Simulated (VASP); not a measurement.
# BaO (P6_3/mmc) in VASP: a series of runs

One crystal, BaO, is run at these levels: PBEsol; tasks: single point.

Program: VASP 6.6.1. These are calculated values, not measurements. Logs are shortened: lines on timing, memory, paths and dates and some standing lists are left out, and cuts for length are marked.

### 1 Starting point

The structure is hexagonal, space group P6_3/mmc (No. 194). The conventional cell has a = 3.783 Å, b = 3.783 Å, c = 6.583 Å, α = 90.00°, β = 90.00°, γ = 120.00°. Around Ba (site symmetry -6m2) lie 6 O at 2.73 Å. Around O (site symmetry -3m) lie 6 Ba at 2.73 Å.

The cell comes from a database or a generator and needn't be the stable form of this composition.

### 2 Single point, PBEsol

Input file INCAR:

```
  PREC = Accurate
  ENCUT = 700
  EDIFF = 1E-6
  ISMEAR = 0
  SIGMA = 0.02
  LREAL = F
  LASPH = T
  NELM = 80
  ALGO = Fast
  ISIF = 2
  LWAVE = F
  LCHARG = F
  GGA = PS
```

Input file KPOINTS:

```
Automatic mesh
0
Gamma
  9 9 4
```

Input file POSCAR:

```
BaO
1.0
    3.7825600000      0.0000000000      0.0000000000
   -1.8912800000      3.2757900000      0.0000000000
    0.0000000000      0.0000000000      6.5830600000
Ba O
2 2
Direct
    0.3333300000      0.6666700000      0.2500000000
    0.6666700000      0.3333300000      0.7500000000
    0.0000000000      0.0000000000      0.5000000000
    0.0000000000      0.0000000000      0.0000000000
```

Potentials or basis: VASP PAW PBE potentials, release 64 (Ba_sv, O).

Started as:

```console
$ cat potpaw_PBE.64/Ba_sv/POTCAR potpaw_PBE.64/O/POTCAR > POTCAR
$ mpirun -np 1 vasp_std > vasp.out
```

OUTCAR:

```text
PREC = Accurate
   ENCUT = 700
   EDIFF = 1E-6
   ISMEAR = 0
   LREAL = F
   LASPH = T
   NELM = 80
   ISIF = 2
   GGA = PS

 ion  position               nearest neighbor table
   1  0.333  0.667  0.250-   3 2.73   4 2.73   3 2.73   4 2.73   3 2.73   4 2.73   2 3.95   2 3.95
                             2 3.95   2 3.95   2 3.95   2 3.95
   2  0.667  0.333  0.750-   3 2.73   4 2.73   3 2.73   4 2.73   3 2.73   4 2.73   1 3.95   1 3.95
                             1 3.95   1 3.95   1 3.95   1 3.95
   3  0.000  0.000  0.500-   1 2.73   2 2.73   1 2.73   2 2.73   2 2.73   1 2.73
   4  0.000  0.000  0.000-   1 2.73   2 2.73   1 2.73   2 2.73   2 2.73   1 2.73

  LATTYP: Found a hexagonal cell.
 ALAT       =     3.7825600000
 C/A-ratio  =     1.7403716002

  Lattice vectors:

 A1 = (   3.7825600000,   0.0000000000,   0.0000000000)
 A2 = (  -1.8912800000,   3.2757900000,   0.0000000000)
 A3 = (   0.0000000000,   0.0000000000,   6.5830600000)

Analysis of symmetry for initial positions (statically):
=====================================================================
 Subroutine PRICEL returns:
 Original cell was already a primitive cell.

 Routine SETGRP: Setting up the symmetry group for a
 hexagonal supercell.

 Subroutine GETGRP returns: Found  8 space group operations
 (whereof  4 operations were pure point group operations)
 out of a pool of 24 trial point group operations.

The static configuration has the point symmetry C_2h.
 The point group associated with its full space group is D_2h.

Analysis of symmetry for dynamics (positions and initial velocities):
=====================================================================
 Subroutine PRICEL returns:
 Original cell was already a primitive cell.

 Routine SETGRP: Setting up the symmetry group for a
 hexagonal supercell.

 Subroutine GETGRP returns: Found  8 space group operations
 (whereof  4 operations were pure point group operations)
 out of a pool of 24 trial point group operations.

The dynamic configuration has the point symmetry C_2h.
 The point group associated with its full space group is D_2h.

 Subroutine INISYM returns: Found  8 space group operations
 (whereof  4 operations are pure point group operations),
 and found     1 'primitive' translations

----------------------------------------------------------------------------------------

                                     Primitive cell

  volume of cell :      81.5699

  direct lattice vectors                    reciprocal lattice vectors
     3.782560000  0.000000000  0.000000000     0.264371219  0.152634937  0.000000000
    -1.891280000  3.275790000  0.000000000     0.000000000  0.305269874  0.000000000
     0.000000000  0.000000000  6.583060000     0.000000000  0.000000000  0.151905041

  length of vectors
     3.782560000  3.782557357  6.583060000     0.305269661  0.305269874  0.151905041

  position of ions in fractional coordinates (direct lattice)
     0.333330000  0.666670000  0.250000000
     0.666670000  0.333330000  0.750000000
     0.000000000  0.000000000  0.500000000
     0.000000000  0.000000000  0.000000000

  ion indices of the primitive-cell ions
   primitive index   ion index
                 1           1
                 2           2
                 3           3
                 4           4

----------------------------------------------------------------------------------------

 KPOINTS: Automatic mesh

Automatic generation of k-mesh.
 Grid dimensions read from file:
 generate k-points for:    9    9    4

 Generating k-lattice:

  Cartesian coordinates                     Fractional coordinates (reciprocal lattice)
     0.029374580  0.016959437  0.000000000     0.111111111 -0.000000000  0.000000000
     0.000000000  0.033918875  0.000000000     0.000000000  0.111111111  0.000000000
     0.000000000  0.000000000  0.037976260     0.000000000  0.000000000  0.250000000

  Length of vectors
     0.033918851  0.033918875  0.037976260

  Shift w.r.t. Gamma in fractional coordinates (k-lattice)
     0.000000000  0.000000000  0.000000000

 Subroutine IBZKPT returns following result:
 ===========================================

 Found     75 irreducible k-points:

 Following reciprocal coordinates:
            Coordinates               Weight
  0.000000  0.000000  0.000000      1.000000
  0.111111 -0.000000  0.000000      4.000000
 -0.111111  0.111111  0.000000      2.000000
  0.222222 -0.000000  0.000000      4.000000
 -0.222222  0.222222  0.000000      2.000000
  0.333333 -0.000000  0.000000      4.000000
[... 16 lines left out ...]
 -0.222222 -0.444444  0.000000      4.000000
  0.444444  0.333333  0.000000      4.000000
 [... further k-points ...]
   k-points           NKPTS =     75   k-points in BZ     NKDIM =     75   number of bands    NBANDS=     20
   number of dos      NEDOS =    301   number of ions     NIONS =      4
   total plane-waves  NPLWV =  77760
   dimension x,y,z NGX =    36 NGY =   36 NGZ =   60
   dimension x,y,z NGXF=    72 NGYF=   72 NGZF=  120
   ions per type =               2   2
   NGX,Y,Z   is equivalent  to a cutoff of  15.82, 15.82, 15.15 a.u.
   NGXF,Y,Z  is equivalent  to a cutoff of  31.64, 31.64, 30.30 a.u.
 SYSTEM =  unknown system
   PREC   = accura    normal or accurate (medium, high low for compatibility)
   ISTART =      0    job   : 0-new  1-cont  2-samecut
   ICHARG =      2    charge: 1-file 2-atom 10-const
   ISPIN  =      1    spin polarized calculation?
   LNONCOLLINEAR =      F non collinear calculations
   LSORBIT =      F    spin-orbit coupling
   LASPH  =      T    aspherical Exc in radial PAW
   ENCUT  =  700.0 eV  51.45 Ry    7.17 a.u.   8.16  8.16 14.20*2*pi/ulx,y,z
   NELM   =     80;   NELMIN=  2; NELMDL= -5     # of ELM steps
   EDIFF  = 0.1E-05   stopping-criterion for ELM
   LREAL  =      F    real-space projection
   EDIFFG = 0.1E-04   stopping-criterion for IOM
   NSW    =      0    number of steps for IOM
   IBRION =     -1    ionic relax: 0-MD 1-quasi-New 2-CG
   NFREE  =      0    steps in history (QN), initial steepest desc. (CG)
   ISIF   =      2    stress and relaxation
   ISYM   =      2    0-nonsym 1-usesym 2-fastsym
   POTIM  = 0.5000    time-step for ionic-motion
   TEBEG  =    0.0;   TEEND  =   0.0 temperature during run
   PSTRESS=    0.0 pullay stress
   NELECT =      32.0000    total number of electrons
   NUPDOWN=      -1.0000    fix difference up-down
   EMIN   =  10.00;   EMAX   =-10.00  energy-range for DOS
   EFERMI =   0.00;   METHOD = LEGACY
   ISMEAR =     0;   SIGMA  =   0.02  broadening in eV -4-tet -1-fermi 0-gaus
   EFERMI_NEDOS =   21; number of points for ismear=-14 and -15
   IALGO  =     68    algorithm
   IMIX   =      4    mixing-type and parameters
     AMIX     =   0.40;   BMIX     =  1.00
     AMIX_MAG =   1.60;   BMIX_MAG =  1.00
  volume/ion in A,a.u.               =      20.39       137.62
  Fermi-wavevector in a.u.,A,eV,Ry     =   1.198436  2.264716 19.541359  1.436249
  Thomas-Fermi vector in A             =   2.334325
   LORBIT       =      0    0 simple, 1 ext, 2 COOP (PROOUT), +10 PAW based schemes
   GGA     = PS    functional components
   LHFCALC =     F    Hartree Fock is set to
   AEXX    =    0.0000 exact exchange contribution
   IVDW    =     0    specifies the selected vdW correction
   LEPSILON=     F    determine dielectric tensor
   LRPA    =     F    only Hartree local field effects (RPA)
 non-spin polarized calculation
 RMM-DIIS sequential band-by-band and
 Gauss-broadening in eV      SIGMA  =   0.02
  energy-cutoff  :      700.00
  volume of cell :       81.57
 maximum number of plane-waves:      3450
 NGX is ok and might be reduce to    36
   NGX = 17   NGY = 17   NGZ = 29

 number of electron      31.9999999 magnetization

 Free energy of the ion-electron system (eV)
  ---------------------------------------------------
  ext. energy  EPLUGINS =         0.00000000
  ---------------------------------------------------
  free energy    TOTEN  =       -24.77159690 eV

  energy without entropy =      -24.77159690  energy(sigma->0) =      -24.77159690

 E-fermi :   2.1492     XC(G=0): -10.0529

 val. band max:        2.0090504080   @ k =   0.0000   0.0000   0.0000
 cond. band min:       4.3503071367   @ k =  -0.4444   0.4444   0.0000
 fundamental gap:      2.3412567286
 Fermi energy:         2.1491768839

 k-point     1 :       0.0000    0.0000    0.0000
  band No.  band energies     occupation
      1     -23.9223      2.00000
      2     -23.6679      2.00000
      3     -13.8733      2.00000
      4     -13.0502      2.00000
      5      -8.3848      2.00000
      6      -8.3561      2.00000
[... 12 lines left out ...]
     19       6.0743      0.00000
     20       7.1502      0.00000

 k-point     2 :       0.1111   -0.0000    0.0000
  band No.  band energies     occupation
      1     -23.8883      2.00000
      2     -23.6484      2.00000
      3     -13.8096      2.00000
      4     -13.1366      2.00000
      5      -8.5905      2.00000
      6      -8.4482      2.00000
[... 12 lines left out ...]
     19       6.3243      0.00000
     20       7.4861      0.00000

 k-point     3 :      -0.1111    0.1111    0.0000
  band No.  band energies     occupation
      1     -23.8883      2.00000
      2     -23.6484      2.00000
      3     -13.8096      2.00000
      4     -13.1366      2.00000
      5      -8.5905      2.00000
      6      -8.4482      2.00000
[... 12 lines left out ...]
     19       6.3243      0.00000
     20       7.5093      0.00000

 k-point     4 :       0.2222   -0.0000    0.0000
  band No.  band energies     occupation
      1     -23.7987      2.00000
      2     -23.5999      2.00000
      3     -13.6374      2.00000
      4     -13.3584      2.00000
      5      -9.0756      2.00000
      6      -8.6492      2.00000
[... 429 lines left out ...]
 k-point    23 :      -0.2222   -0.4444    0.0000
  band No.  band energies     occupation
      1     -23.5651      2.00000
      2     -23.5156      2.00000
      3     -13.8256      2.00000
      4     -13.1893      2.00000
      5      -9.6721      2.00000
      6      -9.3515      2.00000
[... 12 lines left out ...]
     19       7.6617      0.00000
     20       8.9358      0.00000

 k-point    24 :       0.4444    0.3333    0.0000
  band No.  band energies     occupation
      1     -23.5651      2.00000
      2     -23.5156      2.00000
      3     -13.8257      2.00000
      4     -13.1893      2.00000
      5      -9.6721      2.00000
      6      -9.3515      2.00000
[... 12 lines left out ...]
     19       7.6618      0.00000
     20       8.9379      0.00000

 [... further k-points ...]

------------------------ aborting loop because EDIFF is reached ----------------------------------------

  FORCE on cell =-STRESS in cart. coord.  units (eV):
  Direction    XX          YY          ZZ          XY          YZ          ZX
  --------------------------------------------------------------------------------------
  -------------------------------------------------------------------------------------
  Total       -0.0111108     -0.0091286     -0.0066835      0.0017166     -0.0000000      0.0000000
  in kB       -0.2182356     -0.1793020     -0.1312754      0.0337172     -0.0000000      0.0000000
  external PRESSURE =      -0.1762710 kB  Pullay stress =       0.0000000 kB

 VOLUME and BASIS-vectors are now :
 -----------------------------------------------------------------------------
  energy-cutoff  :      700.00
  volume of cell :       81.57
      direct lattice vectors                 reciprocal lattice vectors
     3.782560000  0.000000000  0.000000000     0.264371219  0.152634937  0.000000000
    -1.891280000  3.275790000  0.000000000     0.000000000  0.305269874  0.000000000
     0.000000000  0.000000000  6.583060000     0.000000000  0.000000000  0.151905041

 POSITION                                       TOTAL-FORCE (eV/Angst)
 -----------------------------------------------------------------------------------
     -0.00002      2.18387      1.64576         0.000070     -0.000040      0.000000
      1.89130      1.09192      4.93729        -0.000070      0.000040     -0.000000
      0.00000      0.00000      3.29153        -0.000000      0.000000     -0.000000
      0.00000      0.00000      0.00000        -0.000000      0.000000     -0.000000
 -----------------------------------------------------------------------------------
    total drift:                                0.000000      0.000000      0.000000

  FREE ENERGIE OF THE ION-ELECTRON SYSTEM (eV)
  ---------------------------------------------------
  free  energy   TOTEN  =       -24.7715968990 eV

  energy  without entropy=      -24.7715968990  energy(sigma->0) =      -24.77159690
```

Wall time 3.1 min (1 thread of AMD EPYC 9R45 (Zen 5), shared host); peak memory 0.34 GiB.

What came out:

* Free energy: -24.7716 eV
* Pressure: 0.0 GPa
* Band gap on the k mesh: 2.34 eV, indirect (least direct gap 2.41 eV)

Caveat: the PAW data sets were made with another functional, which shifts forces and pressure a little; spin-orbit coupling is left out, which moves the levels of the heavy elements; an odd mesh through Γ misses points on the zone boundary, where band edges often lie.

### 3 Single point, PBEsol

INCAR, as its differences from that of step 2:

```diff
@@ -1,3 +1,3 @@
   PREC = Accurate
-  ENCUT = 700
+  ENCUT = 520
   EDIFF = 1E-6
```

Input file KPOINTS:

```
Automatic mesh
0
Gamma
  12 12 6
```

POSCAR is that of step 2.

Potentials or basis: VASP PAW PBE potentials, release 64 (Ba_sv, O).

Started as:

```console
$ cat potpaw_PBE.64/Ba_sv/POTCAR potpaw_PBE.64/O/POTCAR > POTCAR
$ mpirun -np 1 vasp_std > vasp.out
```

Run time: 3.6 min. Hardware: 1 thread of AMD EPYC 9R45 (Zen 5), shared host; peak memory 0.34 GiB.

It converged, with:

* Free energy: -24.7651 eV
* Pressure: 0.1 GPa
* Band gap on the k mesh: 2.30 eV, indirect (least direct gap 2.35 eV)

Levels at points of the mesh, in eV from the valence-band top:
```csv
k point,band 14,band 15,band 16,band 17,band 18,band 19
"(0.00, 0.00, 0.00)",-0.92,-0.92,0.00,3.15,3.92,4.06
"(0.50, 0.00, 0.00)",-0.70,-0.27,-0.05,2.30,4.84,5.02
"(0.50, 0.50, 0.00)",-0.70,-0.27,-0.05,2.30,4.84,5.02
"(0.00, 0.00, 0.50)",-1.03,-1.03,-1.03,4.06,4.06,5.59
"(0.50, 0.00, 0.50)",-1.16,-0.90,-0.90,3.71,3.71,5.47
"(0.50, 0.50, 0.50)",-1.16,-0.90,-0.90,3.71,3.71,5.47
```

Caveat: the PAW data sets were made with another functional, which shifts forces and pressure a little; spin-orbit coupling is left out, which moves the levels of the heavy elements.

### 4 Single point, PBEsol

INCAR, as its differences from that of step 3:

```diff
@@ -4,3 +4,3 @@
   ISMEAR = 0
-  SIGMA = 0.02
+  SIGMA = 0.5
   LREAL = F
```

Input file KPOINTS:

```
Automatic mesh
0
Gamma
  9 9 4
```

POSCAR is that of step 3.

Started as:

```console
$ cat potpaw_PBE.64/Ba_sv/POTCAR potpaw_PBE.64/O/POTCAR > POTCAR
$ mpirun -np 1 vasp_std > vasp.out
```

Wall time 1.7 min (1 thread of AMD EPYC 9R45 (Zen 5), shared host); peak memory 0.23 GiB.

It converged, with:

```
Free energy            : -24.7651 eV
Pressure               : 0.1 GPa
Band gap on the k mesh : 2.34 eV, indirect (least direct gap 2.40 eV)
```

Levels at points of the mesh, in eV from the valence-band top:
```
           k point  band 14  band 15  band 16  band 17  band 18  band 19
(0.00, 0.00, 0.00)    -0.92    -0.92     0.00     3.15     3.92     4.06
(0.00, 0.00, 0.50)    -1.03    -1.03    -1.03     4.06     4.06     5.59
```

Caveat: the PAW data sets were made with another functional, which shifts forces and pressure a little; spin-orbit coupling is left out, which moves the levels of the heavy elements; an odd mesh through Γ misses points on the zone boundary, where band edges often lie.

### 5 Single point, PBEsol

Input file INCAR:

```
  PREC = Accurate
  ENCUT = 900
  EDIFF = 1E-6
  ISMEAR = 0
  SIGMA = 0.02
  LREAL = F
  LASPH = T
  NELM = 80
  ALGO = Fast
  ISIF = 2
  LWAVE = F
  LCHARG = F
  GGA = PS
```

KPOINTS is that of step 4.

POSCAR is that of step 4.

Potentials or basis: VASP PAW PBE potentials, release 64 (Ba_sv, O_h).

Started as:

```console
$ cat potpaw_PBE.64/Ba_sv/POTCAR potpaw_PBE.64/O_h/POTCAR > POTCAR
$ mpirun -np 1 vasp_std > vasp.out
```

Run time: 5 min. Hardware: 1 thread of AMD EPYC 9R45 (Zen 5), shared host; peak memory 0.45 GiB.

It converged, with:

```
Free energy            : -24.7755 eV
Pressure               : -0.2 GPa
Band gap on the k mesh : 2.34 eV, indirect (least direct gap 2.41 eV)
```

Stress tensor (GPa, compression positive):
```
-0.21 -0.01  0.00
-0.01 -0.22  0.00
 0.00  0.00 -0.10
```

Levels at points of the mesh, in eV from the valence-band top:
| k point | band 14 | band 15 | band 16 | band 17 | band 18 | band 19 |
| --- | --- | --- | --- | --- | --- | --- |
| (0.00, 0.00, 0.00) | -0.92 | -0.92 | 0.00 | 3.15 | 3.92 | 4.07 |
| (0.00, 0.00, 0.50) | -1.03 | -1.03 | -1.03 | 4.06 | 4.06 | 5.59 |

Caveat: the cutoff is under 1.25 times the usual one of these potentials, so pressure, stress and relaxed cells hold a basis-set (Pulay) error; the PAW data sets were made with another functional, which shifts forces and pressure a little; spin-orbit coupling is left out, which moves the levels of the heavy elements; an odd mesh through Γ misses points on the zone boundary, where band edges often lie.

### 6 Summary

```csv
potentials or basis,k mesh,cutoff (eV),smearing,gap on the mesh (eV),pressure (GPa)
"VASP PAW PBE potentials, release 64 (Ba_sv, O)",9 × 9 × 4,700,gaussian 0.02 eV,2.34,0.0
"VASP PAW PBE potentials, release 64 (Ba_sv, O)",12 × 12 × 6,520,gaussian 0.02 eV,2.30,0.1
"VASP PAW PBE potentials, release 64 (Ba_sv, O)",9 × 9 × 4,520,gaussian 0.5 eV,2.34,0.1
"VASP PAW PBE potentials, release 64 (Ba_sv, O_h)",9 × 9 × 4,900,gaussian 0.02 eV,2.34,-0.2
```

Alike in all rows: task single point; level PBEsol; no spin polarisation; cell as given.

Caveats: the PAW data sets were made with another functional, which shifts forces and pressure a little; spin-orbit coupling is left out, which moves the levels of the heavy elements; an odd mesh through Γ misses points on the zone boundary, where band edges often lie (some runs); the cutoff is under 1.25 times the usual one of these potentials, so pressure, stress and relaxed cells hold a basis-set (Pulay) error (some runs).

Total energies depend on the potentials used, so only differences within one code and one set of settings carry meaning.
